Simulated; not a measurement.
# Could AlGa₃N₄ exist in this structure?

Plane-wave DFT with scalar-relativistic PAW potentials. The crystal relaxes under PBE to P-43m with a = 4.511 Å, 11.48 Å³/atom. No spin polarisation. Whether it is the stable form of this composition wasn't checked.

```
Al Ga N
1.0
     4.51143    0.00000    0.00000
     0.00000    4.51143    0.00000
     0.00000    0.00000    4.51143
Al Ga N
1 3 4
Cartesian
  0.0000 0.0000 0.0000
  2.2557 2.2557 0.0000
  2.2557 0.0000 2.2557
  0.0000 2.2557 2.2557
  3.4095 3.4095 1.1019
  3.4095 1.1019 3.4095
  1.1019 3.4095 3.4095
  1.1019 1.1019 1.1019
```

Q: Test it against the elements, against displacements at the zone centre and against strain.

A:
- Energy over the elements: -0.663 eV/atom (PBE, standard states in the same functional, gases uncorrected)
- Optical modes at Γ: all 21 real, 189 to 692 cm⁻¹ (PBEsol, without the LO-TO term)
- Least eigenvalue of the elastic tensor: 125 GPa (PBEsol)

It passes all three tests. So it is a local minimum against everything tried and bound against the elements. Modes at other wave vectors, other structures and decomposition into other compounds weren't tested here. The modes and the tensor belong to cells relaxed at their own level (11.15 Å³/atom for the tensor), not to the cell shown.

Timing: 9 timed runs behind this needed 0.42 s to 7 min of wall time each (median 4.8 s), on 1 to 4 threads of Arm Neoverse N1 or Intel Xeon at 2.5 GHz (Skylake/Cascade Lake), where recorded. Some hosts were shared with other jobs. The program was a development build.
